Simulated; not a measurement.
## ²⁰⁹Bi nuclear quadrupole resonance in KBiF6

Cell: a Materials Project structure (computed, not necessarily an observed phase) whose atoms were relaxed with PBE, the cell held.

Space group P-4c2 (No. 116); a = 5.3850, c = 9.6137 Å.

```
site  Wyckoff  site symmetry       x       y       z
   K       2d           -4..  0.5000  0.5000  0.5000
  Bi       2a           2.22  0.0000  0.0000  0.2500
  F5       4f            ..2  0.7326  0.2674  0.2500
  F9       8j              1  0.1915  0.1900  0.3960
```

One atom of each set is listed.

Method: Kohn–Sham DFT, PBE, plane waves and PAW, scalar-relativistic, 420 eV cutoff, Γ-centred 4×4×2 k-points, Fermi–Dirac smearing 0.02 eV.

²⁰⁹Bi: I = 9/2, Q = -516.0 mb (year-2017 value). Static lattice, zero field.

Q: The simulated lines lie at 2.42, 4.46, 6.76, 9.02 MHz. What are |C_Q|, η and |V_zz| at Bi?

A: For I = 9/2 and η = 0 the lines are |C_Q|/24 times 1, 2, 3 and 4; η shifts the lowest up most. Here |C_Q| = 54.1 MHz, η = 0.09 and |V_zz| = 4.34 × 10²¹ V/m². The calculation gives V_zz negative; the lines don't show the sign. The site has 6 F at 2.02–2.04 Å.

Spin–orbit coupling is left out, which by the program's warning shifts gradients at and beside heavy atoms such as Bi by some per cent, and by up to a factor of two. Newer work puts Q(²⁰⁹Bi) near −420 mb, which would lower these couplings by about a fifth.

The relaxation (2 steps) took 46 s of wall time (46 s of CPU time) and 0.63 GiB at its peak, on 1 thread of Arm Neoverse V1 (aarch64; 8 cores open to the job, memory cap 2.5 GiB, no GPU), a shared host with a load of 0.3 a core.
